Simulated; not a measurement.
# Mo: single points about a listed cell

Aim: see how energy, forces, stress and gap of Mo answer to random distortions, swapped elements, distortions that keep the symmetry. Nothing is relaxed unless a step says so.

Computed with an electronic-structure code (DFT PBEsol, scalar-relativistic, plane waves, PAW, unless a step's input says otherwise).

1 further run of the same task is left out (set aside as unsound or not needed).

## (1) The starting structure

Symmetry: Fm-3m, No. 225, cubic system. Conventional cell: a = 4.030 Å, b = 4.030 Å, c = 4.030 Å, α = 90.00°, β = 90.00°, γ = 90.00°. Around Mo (site symmetry m-3m) lie 12 Mo at 2.85 Å.

Structure file:

```
CELL_PARAMETERS angstrom
0.00000 2.01500 2.01500
2.01500 0.00000 2.01500
2.01500 2.01500 0.00000
ATOMIC_POSITIONS crystal
Mo 0.00000 0.00000 0.00000
```

The structure comes from the Crystallography Open Database.

## (2) Substitution of an element, cell strained: Mo → Cr, first probe

The change: Cr takes all sites of Mo, and lengths are scaled by 0.942 as a first guess of the size; strain xx, yy, zz, yz, xz, xy = -3.2, -3.2, -3.2, +0.0, +0.0, +0.0 %.

File input.yaml:

```yaml
crystal:
  lattice:
    - [0.0, 1.8372684951, 1.8372684951]
    - [1.8372684951, 0.0, 1.8372684951]
    - [1.8372684951, 1.8372684951, 0.0]
  atoms:
    - { symbol: Cr, position: [0.0, 0.0, 0.0], spin: 3.0 }
basis:
  ecutwfc: 420
kpoints:
  mp_grid: { grid: [8, 8, 8] }
hamiltonian:
  xc: pbesol
scf:
  occupations: { method: gaussian, width: 0.1 }
  lower_state_search: "off"
output:
  forces: true
  stress: true
  eigenvalues: true
  populations: true
magnetization:
  spin_polarized: true
```

On the command line:

```sh
$ dft run input.yaml --threads 1 --pin off --max-ram 1331MiB --backend cpu --events-out ev --progress --plain --runs-dir out
```

Output (excerpt; [...] marks lines left out):

```text
Warning: RAYON_NUM_THREADS=1 ignored (pool sized by the plan → 1); use --threads N
[...]
Pseudopotentials: kind: paw
Pseudopotential: Cr, paw, valence charge 14, recommended cutoff 420 eV (normal), Cr.paw
Functional definition: PBEsol
[...]
Crystal: 1 atoms, lattice volume = 12.404 Å³
Basis set: ecut = 420 eV, 259 PW (Γ), exchange–correlation on 36×36×36 points (8 copies of the dense FFT grid, shifted against one another)
Bands: 13, of which v1, the nominal top of the filled ones, is band 7 counted from 1 (6 counted from 0)
Symmetry: 48 space group operations
Space group: Fm-3m (ITA 225), of the structure as read, at distance tolerance 2.3e-5 Å
Magnetic group: BNS 225.116 (UNI 1618), of the structure as read, at distance tolerance 2.3e-5 Å
k-points: 29 of 512
[...]
Starting moments: Σ|m| = 3 μB on 1 of 1 site
[...]
SCF iter   1: F=—  HF=-3349.681397 eV  |F-HF|=—  |Δ(HF+E_count)|=         —  Δρ=2.39e-1 (↑2.39e-1 ↓7.16e-2)  dr2=5.78e0  dr2_m=1.97e0  M=1.322 μB ∫|m|=1.323 μB  β_m=0.30  ethr=3.10e-3  ⟨swp⟩=4.1  Hψ=3510  notcnv=0
[...]
spin-set hold released at iteration 2 (the charge has settled, or the pull on large starting moments outlasts its swing): the magnetisation degrees of freedom join the quasi-Newton model from the next iteration; the mixer history was flushed
[...]
SCF iter  14: F=-3348.733941 eV  HF=-3348.733941 eV  |F-HF|=1.36e-12  |Δ(HF+E_count)|=  1.30e-10  Δρ=1.44e-7 (↑1.44e-7 ↓6.89e-8)  dr2=8.15e-13  dr2_m=1.19e-12  M=0.000 μB ∫|m|=0.000 μB  ethr=1.00e-12  ⟨swp⟩=1.0  Hψ=1807  notcnv=0
WARN: the starting moments were not kept: the SCF closed with an absolute magnetisation of 8.2e-6 μB, where they sum to 3 μB in size (1 site). That is at most 0.1 of that sum. Measured as dr2_m measures the in/out step, that magnetisation stands 6.4e-11 eV from none, at or under the [...]
SCF converged after 14 iterations
Magnetization: 0.0000 μB (7.0000 up, 7.0000 down)
Absolute magnetization: 0.0000 μB (∫|ρ↑−ρ↓|, with the PAW one-centre terms)
Spin contamination: 0.0000 ħ² per cell (⟨S²⟩ above its minimum at these occupations)
Per-site moments (μB) at R_I (Å): [(7.743594515895127e-6, 1.0717946346901308)]
Free energy (F): -3348.733941 eV
[...]
E sigma→0 (E₀):  -3348.728817 eV
Entropy (-TS):   -0.010248 eV (-10.248 meV/atom)
Fermi energy:    17.395324 eV
[...]
--- Forces (eV/Å), atoms counted from 1 ---
  atom   1  Cr    -0.00000000     0.00000000    -0.00000000
[...]
--- Stress (GPa, compression-positive) ---
      -16.691519       0.000000      -0.000000
       -0.000000     -16.691519       0.000000
       -0.000000      -0.000000     -16.691519
  P = ⅓ Tr σ = -16.6915 GPa (-166.915 kbar)
--- Band table (eV; the first three rows and the last of 58) ---
  k-point 0 ↑: bands = ["-53.8060", "-24.8132", "-24.8132", "-24.8132", "10.0862", "17.0618", "17.0618", "17.0618", "18.6971", "18.6971", "37.0060", "42.2759", "42.2759"]
[...]
--- Löwdin populations: 1 site ---
  site symbol       q [e]    m [muB]
     0     Cr     13.8989     0.0000
  spilling = 0.007222 (of n_electrons = 14.000000)
```

Run time: 1.3 s. Hardware: 1 thread of an Arm CPU, shared host; peak memory 0.24 GiB.

Site by site:

| atom | Löwdin electrons |
| --- | --- |
| Cr1 | 13.90 |

## (3) One element swapped, cell strained: Mo → Cr

File input.yaml:

```yaml
crystal:
  lattice:
    - [0.0, 1.8372684951, 1.8372684951]
    - [1.8372684951, 0.0, 1.8372684951]
    - [1.8372684951, 1.8372684951, 0.0]
  atoms:
    - { symbol: Cr, position: [0.0, 0.0, 0.0] }
basis:
  ecutwfc: 420
kpoints:
  mp_grid: { grid: [20, 20, 20] }
hamiltonian:
  xc: pbesol
scf:
  occupations: { method: gaussian, width: 0.1 }
output:
  forces: true
  stress: true
  eigenvalues: true
```

On the command line:

```sh
$ dft run input.yaml --threads 1 --pin off --max-ram 1331MiB --backend cpu --events-out ev --progress --plain --runs-dir out
```

Output (excerpt; [...] marks lines left out):

```text
Warning: RAYON_NUM_THREADS=1 ignored (pool sized by the plan → 1); use --threads N
[...]
Pseudopotentials: kind: paw
Pseudopotential: Cr, paw, valence charge 14, recommended cutoff 420 eV (normal), Cr.paw
Functional definition: PBEsol
[...]
Crystal: 1 atoms, lattice volume = 12.404 Å³
Basis set: ecut = 420 eV, 259 PW (Γ), exchange–correlation on 36×36×36 points (8 copies of the dense FFT grid, shifted against one another)
Bands: 11, of which v1, the nominal top of the filled ones, is band 7 counted from 1 (6 counted from 0)
Symmetry: 48 space group operations
Space group: Fm-3m (ITA 225), of the structure as read, at distance tolerance 2.3e-5 Å
k-points: 256 of 8000
[...]
SCF iter   1: F=—  HF=-3348.732789 eV  |F-HF|=—  |Δ(HF+E_count)|=         —  Δρ=8.75e-3  dr2=3.94e-3  ethr=1.77e-3  ⟨swp⟩=3.9  Hψ=13547  notcnv=0
[...]
SCF iter   6: F=-3348.731841 eV  HF=-3348.731841 eV  |F-HF|=6.37e-12  |Δ(HF+E_count)|=   1.19e-9  Δρ=1.10e-6  dr2=2.43e-11  ethr=6.98e-11  ⟨swp⟩=2.0  Hψ=8556  notcnv=0
[...]
SCF converged after 6 iterations
Free energy (F): -3348.731841 eV
[...]
E sigma→0 (E₀):  -3348.726902 eV
Entropy (-TS):   -0.009878 eV (-9.878 meV/atom)
Fermi energy:    17.487327 eV
[...]
--- Forces (eV/Å), atoms counted from 1 ---
  atom   1  Cr    -0.00000000     0.00000000     0.00000000
[...]
--- Stress (GPa, compression-positive) ---
      -17.522230      -0.000000      -0.000000
        0.000000     -17.522230       0.000000
        0.000000       0.000000     -17.522230
  P = ⅓ Tr σ = -17.5222 GPa (-175.222 kbar)
--- Band table (eV; the first three rows and the last of 256) ---
  k-point 0: bands = ["-53.7442", "-24.7539", "-24.7539", "-24.7539", "10.0872", "17.1045", "17.1045", "17.1045", "18.7461", "18.7461", "37.0028"]
[...]
```

Run time: 1.9 s. Hardware: 1 thread of an Arm CPU, shared host; peak memory 0.3 GiB.

## (4) A random distortion, cell strained

The change: strain xx, yy, zz, yz, xz, xy = +4.2, +5.6, +4.0, +0.4, +0.1, +0.1 %.

File input.yaml:

```yaml
crystal:
  lattice:
    - [0.00227695, 2.13491265, 2.10267265]
    - [2.1003957, 0.00860405, 2.09634555]
    - [2.10037555, 2.1285654, 0.0086242]
  atoms:
    - { symbol: Mo, position: [0.0, 0.0, 0.0] }
basis:
  ecutwfc: 420
kpoints:
  mp_grid: { grid: [16, 16, 16] }
hamiltonian:
  xc: pbesol
scf:
  occupations: { method: gaussian, width: 0.1 }
output:
  forces: true
  stress: true
  eigenvalues: true
```

On the command line:

```sh
$ dft run input.yaml --threads 1 --pin off --max-ram 1331MiB --backend cpu --events-out ev --progress --plain --runs-dir out
```

Output (excerpt; [...] marks lines left out):

```text
Warning: RAYON_NUM_THREADS=1 ignored (pool sized by the plan → 1); use --threads N
[...]
Pseudopotentials: kind: paw
Pseudopotential: Mo, paw, valence charge 14, recommended cutoff 420 eV (normal), Mo.paw
Functional definition: PBEsol
[...]
Crystal: 1 atoms, lattice volume = 18.714 Å³
Basis set: ecut = 420 eV, 339 PW (Γ), exchange–correlation on 48×40×40 points (8 copies of the dense FFT grid, shifted against one another)
Bands: 11, of which v1, the nominal top of the filled ones, is band 7 counted from 1 (6 counted from 0)
Symmetry: 2 space group operations
Space group: P-1 (ITA 2), of the structure as read, at distance tolerance 2.7e-5 Å
k-points: 2052 of 4096
[...]
SCF iter   1: F=—  HF=-4896.659301 eV  |F-HF|=—  |Δ(HF+E_count)|=         —  Δρ=2.86e-3  dr2=4.34e-4  ethr=1.77e-3  ⟨swp⟩=5.0  Hψ=132651  notcnv=0
[...]
SCF iter   6: F=-4896.659668 eV  HF=-4896.659668 eV  |F-HF|=3.52e-10  |Δ(HF+E_count)|=   2.55e-8  Δρ=3.21e-6  dr2=8.49e-10  ethr=1.88e-10  ⟨swp⟩=2.3  Hψ=73456  notcnv=0
[...]
SCF converged after 6 iterations
Free energy (F): -4896.659668 eV
[...]
E sigma→0 (E₀):  -4896.655538 eV
Entropy (-TS):   -0.008260 eV (-8.260 meV/atom)
Fermi energy:    16.537997 eV
[...]
--- Forces (eV/Å), atoms counted from 1 ---
  atom   1  Mo     0.00000000     0.00000000     0.00000000
[...]
--- Stress (GPa, compression-positive) ---
      -33.223742       0.068390       0.076817
        0.068390     -31.063024       0.427488
        0.076817       0.427488     -33.573406
  P = ⅓ Tr σ = -32.6201 GPa (-326.201 kbar)
--- Band table (eV; the first three rows and the last of 2052) ---
  k-point 0: bands = ["-44.2100", "-17.8294", "-17.8168", "-17.8119", "10.2854", "15.9001", "16.0459", "16.0798", "18.0269", "18.2185", "29.4037"]
[...]
```

It took 22 s on 1 thread of an Arm CPU, shared host; peak memory 0.68 GiB.

## (5) Substitution of an element, cell strained: Mo → Zr, first probe

What differs from the listed cell: Zr takes all sites of Mo, and lengths are scaled by 1.082 as a first guess of the size; strain xx, yy, zz, yz, xz, xy = +3.3, +3.3, +3.3, +0.0, +0.0, +0.0 %.

File input.yaml:

```yaml
crystal:
  lattice:
    - [0.0, 2.2511451773, 2.2511451773]
    - [2.2511451773, 0.0, 2.2511451773]
    - [2.2511451773, 2.2511451773, 0.0]
  atoms:
    - { symbol: Zr, position: [0.0, 0.0, 0.0] }
basis:
  ecutwfc: 420
kpoints:
  mp_grid: { grid: [8, 8, 8] }
hamiltonian:
  xc: pbesol
scf:
  occupations: { method: gaussian, width: 0.1 }
output:
  forces: true
  stress: true
  eigenvalues: true
```

On the command line:

```sh
$ dft run input.yaml --threads 1 --pin off --max-ram 1331MiB --backend cpu --events-out ev --progress --plain --runs-dir out
```

Output (excerpt; [...] marks lines left out):

```text
[...]
SCF converged after 6 iterations
Free energy (F): -4128.604355 eV
[...]
E sigma→0 (E₀):  -4128.599405 eV
Entropy (-TS):   -0.009899 eV (-9.899 meV/atom)
Fermi energy:    14.086663 eV
[...]
--- Forces (eV/Å), atoms counted from 1 ---
  atom   1  Zr    -0.00000000     0.00000000    -0.00000000
[...]
--- Stress (GPa, compression-positive) ---
       -2.775621       0.000000      -0.000000
        0.000000      -2.775621       0.000000
       -0.000000      -0.000000      -2.775621
  P = ⅓ Tr σ = -2.7756 GPa (-27.756 kbar)
--- Band table (eV; the first three rows and the last of 29) ---
  k-point 0: bands = ["-34.4496", "-11.9618", "-11.9618", "-11.9618", "8.4985", "15.0827", "15.0827", "15.0827", "17.5595", "17.5595"]
[...]
```

Wall time 0.62 s (1 thread of an Arm CPU, shared host); peak memory 0.26 GiB.

## (6) Substitution of an element, cell strained: Mo → Zr

Edit input.yaml of step 5 so:

```diff
@@ -10,3 +10,3 @@
 kpoints:
-  mp_grid: { grid: [8, 8, 8] }
+  mp_grid: { grid: [16, 16, 16] }
 hamiltonian:
```

On the command line:

```sh
$ dft run input.yaml --threads 1 --pin off --max-ram 1331MiB --backend cpu --events-out ev --progress --plain --runs-dir out
```

Output (excerpt; [...] marks lines left out):

```text
Warning: RAYON_NUM_THREADS=1 ignored (pool sized by the plan → 1); use --threads N
[...]
Pseudopotentials: kind: paw
Pseudopotential: Zr, paw, valence charge 12, recommended cutoff 420 eV (normal), Zr.paw
Functional definition: PBEsol
[...]
Crystal: 1 atoms, lattice volume = 22.816 Å³
Basis set: ecut = 420 eV, 459 PW (Γ), exchange–correlation on 48×48×48 points (8 copies of the dense FFT grid, shifted against one another)
Bands: 10, of which v1, the nominal top of the filled ones, is band 6 counted from 1 (5 counted from 0)
Symmetry: 48 space group operations
Space group: Fm-3m (ITA 225), of the structure as read, at distance tolerance 2.8e-5 Å
k-points: 145 of 4096
[...]
SCF iter   1: F=—  HF=-4128.602427 eV  |F-HF|=—  |Δ(HF+E_count)|=         —  Δρ=2.98e-3  dr2=1.03e-3  ethr=1.77e-3  ⟨swp⟩=5.0  Hψ=8126  notcnv=0
[...]
SCF iter   6: F=-4128.602103 eV  HF=-4128.602103 eV  |F-HF|=7.08e-10  |Δ(HF+E_count)|=   1.20e-8  Δρ=4.35e-6  dr2=1.59e-9  ethr=2.85e-10  ⟨swp⟩=2.1  Hψ=4560  notcnv=0
[...]
SCF converged after 6 iterations
Free energy (F): -4128.602103 eV
[...]
E sigma→0 (E₀):  -4128.597395 eV
Entropy (-TS):   -0.009415 eV (-9.415 meV/atom)
Fermi energy:    14.101349 eV
[...]
--- Forces (eV/Å), atoms counted from 1 ---
  atom   1  Zr    -0.00000000     0.00000000    -0.00000000
[...]
--- Stress (GPa, compression-positive) ---
       -2.402516       0.000000      -0.000000
        0.000000      -2.402516       0.000000
       -0.000000      -0.000000      -2.402516
  P = ⅓ Tr σ = -2.4025 GPa (-24.025 kbar)
--- Band table (eV; the first three rows and the last of 145) ---
  k-point 0: bands = ["-34.4607", "-11.9723", "-11.9723", "-11.9723", "8.4981", "15.0769", "15.0769", "15.0769", "17.5532", "17.5532"]
[...]
```

Run time: 1.9 s. Hardware: 1 thread of an Arm CPU, shared host; peak memory 0.31 GiB.

## (7) A change within the space group

What differs from the listed cell: strain xx, yy, zz, yz, xz, xy = +3.7, +3.7, +3.7, +0.0, +0.0, +0.0 %.

File input.yaml:

```yaml
crystal:
  lattice:
    - [0.0, 2.08856765, 2.08856765]
    - [2.08856765, 0.0, 2.08856765]
    - [2.08856765, 2.08856765, 0.0]
  atoms:
    - { symbol: Mo, position: [0.0, 0.0, 0.0] }
basis:
  ecutwfc: 420
kpoints:
  mp_grid: { grid: [18, 18, 18] }
hamiltonian:
  xc: pbesol
scf:
  occupations: { method: gaussian, width: 0.1 }
output:
  forces: true
  stress: true
  eigenvalues: true
  populations: true
```

On the command line:

```sh
$ dft run input.yaml --threads 1 --pin off --max-ram 1331MiB --backend cpu --events-out ev --progress --plain --runs-dir out
```

Output (excerpt; [...] marks lines left out):

```text
Warning: RAYON_NUM_THREADS=1 ignored (pool sized by the plan → 1); use --threads N
[...]
Pseudopotentials: kind: paw
Pseudopotential: Mo, paw, valence charge 14, recommended cutoff 420 eV (normal), Mo.paw
Functional definition: PBEsol
[...]
Crystal: 1 atoms, lattice volume = 18.221 Å³
Basis set: ecut = 420 eV, 339 PW (Γ), exchange–correlation on 40×40×40 points (8 copies of the dense FFT grid, shifted against one another)
Bands: 11, of which v1, the nominal top of the filled ones, is band 7 counted from 1 (6 counted from 0)
Symmetry: 48 space group operations
Space group: Fm-3m (ITA 225), of the structure as read, at distance tolerance 2.6e-5 Å
k-points: 195 of 5832
[...]
SCF iter   1: F=—  HF=-4896.753339 eV  |F-HF|=—  |Δ(HF+E_count)|=         —  Δρ=2.75e-3  dr2=3.48e-4  ethr=1.77e-3  ⟨swp⟩=4.9  Hψ=12551  notcnv=0
[...]
SCF iter   6: F=-4896.753725 eV  HF=-4896.753725 eV  |F-HF|=3.90e-10  |Δ(HF+E_count)|=   3.11e-8  Δρ=3.06e-6  dr2=7.36e-10  ethr=5.14e-10  ⟨swp⟩=2.6  Hψ=8080  notcnv=0
[...]
SCF converged after 6 iterations
Free energy (F): -4896.753725 eV
[...]
E sigma→0 (E₀):  -4896.749801 eV
Entropy (-TS):   -0.007848 eV (-7.848 meV/atom)
Fermi energy:    17.080464 eV
[...]
--- Forces (eV/Å), atoms counted from 1 ---
  atom   1  Mo     0.00000000     0.00000000     0.00000000
[...]
--- Stress (GPa, compression-positive) ---
      -29.619868      -0.000000       0.000000
       -0.000000     -29.619868       0.000000
        0.000000       0.000000     -29.619868
  P = ⅓ Tr σ = -29.6199 GPa (-296.199 kbar)
--- Band table (eV; the first three rows and the last of 195) ---
  k-point 0: bands = ["-43.6289", "-17.2042", "-17.2042", "-17.2042", "10.7438", "16.5359", "16.5359", "16.5359", "18.7399", "18.7399", "29.9845"]
[...]
--- Löwdin populations: 1 site ---
  site symbol       q [e]
     0     Mo     13.9223
  spilling = 0.005551 (of n_electrons = 14.000000)
```

Run time: 2.9 s. Hardware: 1 thread of an Arm CPU, shared host; peak memory 0.3 GiB.

Per atom:

| atom | Löwdin electrons |
| --- | --- |
| Mo1 | 13.92 |

## (8) Substitution of an element, cell strained: Mo → Rh, first probe

What differs from the listed cell: Rh takes all sites of Mo, and lengths are scaled by 0.953 as a first guess of the size; strain xx, yy, zz, yz, xz, xy = +0.6, +0.6, +0.6, +0.0, +0.0, +0.0 %.

File input.yaml:

```yaml
crystal:
  lattice:
    - [0.0, 1.9331044858, 1.9331044858]
    - [1.9331044858, 0.0, 1.9331044858]
    - [1.9331044858, 1.9331044858, 0.0]
  atoms:
    - { symbol: Rh, position: [0.0, 0.0, 0.0] }
basis:
  ecutwfc: 420
kpoints:
  mp_grid: { grid: [8, 8, 8] }
hamiltonian:
  xc: pbesol
scf:
  occupations: { method: gaussian, width: 0.1 }
output:
  forces: true
  stress: true
  eigenvalues: true
```

On the command line:

```sh
$ dft run input.yaml --threads 1 --pin off --max-ram 1331MiB --backend cpu --events-out ev --progress --plain --runs-dir out
```

Output (excerpt; [...] marks lines left out):

```text
[...]
SCF converged after 6 iterations
Free energy (F): -6338.666007 eV
[...]
E sigma→0 (E₀):  -6338.660470 eV
Entropy (-TS):   -0.011073 eV (-11.073 meV/atom)
Fermi energy:    20.887898 eV
[...]
--- Forces (eV/Å), atoms counted from 1 ---
  atom   1  Rh    -0.00000000     0.00000000     0.00000000
[...]
--- Stress (GPa, compression-positive) ---
      -15.991662       0.000000       0.000000
        0.000000     -15.991662       0.000000
       -0.000000       0.000000     -15.991662
  P = ⅓ Tr σ = -15.9917 GPa (-159.917 kbar)
--- Band table (eV; the first three rows and the last of 29) ---
  k-point 0: bands = ["-57.7834", "-25.3320", "-25.3320", "-25.3320", "13.1605", "17.9995", "17.9995", "17.9995", "19.9645", "19.9645", "36.6158", "41.6921", "41.6921"]
[...]
```

Wall time 0.59 s (1 thread of an Arm CPU, shared host); peak memory 0.24 GiB.

## (9) Substitution of an element, cell strained: Mo → Rh

Edit input.yaml of step 8 so:

```diff
@@ -10,3 +10,3 @@
 kpoints:
-  mp_grid: { grid: [8, 8, 8] }
+  mp_grid: { grid: [18, 18, 18] }
 hamiltonian:
@@ -19 +19,2 @@
   eigenvalues: true
+  populations: true
```

On the command line:

```sh
$ dft run input.yaml --threads 1 --pin off --max-ram 1331MiB --backend cpu --events-out ev --progress --plain --runs-dir out
```

Output (excerpt; [...] marks lines left out):

```text
Warning: RAYON_NUM_THREADS=1 ignored (pool sized by the plan → 1); use --threads N
[...]
Pseudopotentials: kind: paw
Pseudopotential: Rh, paw, valence charge 17, recommended cutoff 420 eV (normal), Rh.paw
Functional definition: PBEsol
[...]
Crystal: 1 atoms, lattice volume = 14.448 Å³
Basis set: ecut = 420 eV, 283 PW (Γ), exchange–correlation on 40×40×40 points (8 copies of the dense FFT grid, shifted against one another)
Bands: 13, of which v1, the nominal top of the filled ones, is band 9 counted from 1 (8 counted from 0)
Symmetry: 48 space group operations
Space group: Fm-3m (ITA 225), of the structure as read, at distance tolerance 2.4e-5 Å
k-points: 195 of 5832
[...]
SCF iter   1: F=—  HF=-6338.700097 eV  |F-HF|=—  |Δ(HF+E_count)|=         —  Δρ=1.01e-2  dr2=1.29e-2  ethr=1.77e-3  ⟨swp⟩=4.8  Hψ=13888  notcnv=0
[...]
SCF iter   6: F=-6338.695993 eV  HF=-6338.695993 eV  |F-HF|=2.84e-10  |Δ(HF+E_count)|=   4.22e-9  Δρ=4.98e-6  dr2=7.55e-10  ethr=1.35e-10  ⟨swp⟩=2.7  Hψ=8377  notcnv=0
[...]
SCF converged after 6 iterations
Free energy (F): -6338.695993 eV
[...]
E sigma→0 (E₀):  -6338.692291 eV
Entropy (-TS):   -0.007405 eV (-7.405 meV/atom)
Fermi energy:    20.855451 eV
[...]
--- Forces (eV/Å), atoms counted from 1 ---
  atom   1  Rh    -0.00000000     0.00000000     0.00000000
[...]
--- Stress (GPa, compression-positive) ---
      -16.812026       0.000000       0.000000
        0.000000     -16.812026      -0.000000
       -0.000000       0.000000     -16.812026
  P = ⅓ Tr σ = -16.8120 GPa (-168.120 kbar)
--- Band table (eV; the first three rows and the last of 195) ---
  k-point 0: bands = ["-57.8266", "-25.3722", "-25.3722", "-25.3722", "13.1592", "17.9783", "17.9783", "17.9783", "19.9311", "19.9311", "36.6237", "41.6876", "41.6876"]
[...]
--- Löwdin populations: 1 site ---
  site symbol       q [e]
     0     Rh     16.8933
  spilling = 0.006277 (of n_electrons = 17.000000)
```

Wall time 2.4 s (1 thread of an Arm CPU, shared host); peak memory 0.29 GiB.

By site:

| atom | Löwdin electrons |
| --- | --- |
| Rh1 | 16.89 |

## (10) Results

| step | case | energy (meV/atom) | pressure (GPa) | largest force (eV/Å) | gap on the mesh (eV) |
| --- | --- | --- | --- | --- | --- |
| 3 | one element swapped, cell strained: Mo → Cr | n/a | -17.5 | 0.00 | 0.00 |
| 4 | a random distortion, cell strained | +0.0 | -32.6 | 0.00 | 0.00 |
| 6 | substitution of an element, cell strained: Mo → Zr | n/a | -2.4 | 0.00 | 0.00 |
| 7 | a change within the space group | -94.3* | -29.6 | 0.00 | 0.00 |
| 9 | substitution of an element, cell strained: Mo → Rh | n/a | -16.8 | 0.00 | 0.00 |

Energies are counted from step 4, with the smearing taken to zero; a star marks another k mesh, which can shift energies by itself, so starred rows don't rank against the others. Other atoms or functionals have another zero of energy (n/a). A gap of 0.00 means none on the mesh at this level.

**Reading.** With one atom in the cell, moving it shifts the whole crystal, so no force arises from that. The distorted cells of the listed formula and level show no gap on the mesh. Spin polarisation is off in the runs that give these values; a magnetic solution could lie lower.
